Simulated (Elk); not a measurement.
# CdTe under changes of volume

One of the cells (32.922 Å³/atom); the others are scaled copies at fixed shape and fractional positions:

```xyz
2
Lattice="0.0000 3.2050 3.2050 3.2050 0.0000 3.2050 3.2050 3.2050 0.0000" Properties=species:S:1:pos:R:3 pbc="T T T"
Te    4.8075    4.8075    4.8075
Cd    0.0000    0.0000    0.0000
```

- Program: Elk 11.2.3 (patched build)
- Functional: PBE
- Potentials or basis: APW+lo converged
- rgkmax: 10
- k mesh: 7 × 7 × 7
- Occupations: fermi-dirac, width 0.05 eV
- Spin: no spin polarisation

```csv
volume (Å³/atom),energy over the lowest point (meV/atom),gap on the mesh (eV)
30.947,?,?
31.605,79.22,1.00
32.263,54.34,0.93
32.922,34.54,0.87
33.580,19.12,0.81
34.239,7.78,0.75
34.897,0.00,0.69
```

Q: What does the run at 30.947 Å³/atom give?

A: Energy over the lowest point 109.66 meV/atom; gap on the mesh 1.06 eV.

Worked out: A Birch-Murnaghan fit of order 3 (a polynomial in V^(-2/3)) to the other rows has no minimum within the range. It gives 109.68 meV/atom at 30.947 Å³/atom, against the run's 109.66. A straight line through the other rows of the gap, of slope -3.1 eV per unit of ln V (its deformation potential), extrapolates to 1.06 eV, against the run's 1.06.

Energies are extrapolated to zero smearing.

Caveats: spin-orbit coupling is left out, which moves the levels of the heavy elements; some core charge leaks from the spheres.

Timing: 7 timed runs behind this (PBE equation of state; inputs of 2 atoms) took 70 to 80 s of wall time each (median 78 s), on 4 threads of Arm Neoverse V1. Launch command: `OMP_NUM_THREADS=4 elk`. The hosts were shared with other jobs.
